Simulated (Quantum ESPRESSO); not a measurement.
NbRu:

```
Ru Nb
1.0
     2.32893   -1.63712    0.00000
     2.32893    1.63712    0.00000
    -0.01449    0.00000    4.23709
Ru Nb
1 1
Cartesian
  2.3217 0.0000 2.1185
  0.0000 0.0000 0.0000
```

The cell comes from a database or a generator and needn't be the stable form of this composition.

- Program: Quantum ESPRESSO 7.5
- Task: single point
- Functional: PBEsol
- Potentials or basis: GBRV 1.5 PBEsol
- Cutoff: 612 eV
- Density cutoff: 4898 eV
- k mesh: 10 × 10 × 6
- Occupations: fermi-dirac, width 0.05 eV
- Spin: no spin polarisation

On this cell: pressure -10.7 GPa; largest force under 0.003 eV/Å; band gap on the k mesh none (metal or under the smearing width).

The same run follows on a disturbed copy (atoms moved at random, drawn with an rms of 0.05 Å):

```
Ru Nb
1.0
     2.32893   -1.63712    0.00000
     2.32893    1.63712    0.00000
    -0.01449    0.00000    4.23709
Ru Nb
1 1
Direct
  0.50748 0.51114 0.50781
  0.00556 0.99385 0.01102
```

**Question.** What changes?

**Answer.** The energy (extrapolated to zero smearing) moves by +2.4 meV/atom; pressure -10.6 GPa; largest force 0.188 eV/Å; band gap on the k mesh none (metal or under the smearing width).

Forces in eV/Å, atoms in the order of the input:
```
Ru  -0.128 -0.084  0.110
Nb   0.128  0.084 -0.110
```

Stress tensor (GPa, compression positive):
```
-10.86  -0.02   0.18
 -0.02 -10.32  -0.03
  0.18  -0.03 -10.75
```

Time and hardware: of two timed runs behind this (PBEsol single point; inputs of 2 atoms), the shorter needed 33 s of wall time and the longer 50 s, on 2 MPI ranks of Arm Neoverse V2. Launch command of the longer: `OMP_NUM_THREADS=1 mpirun -n 2 pw.x -nk 2 -in pw.in > pw.out`. The hosts were shared with other jobs, which can slow a run.
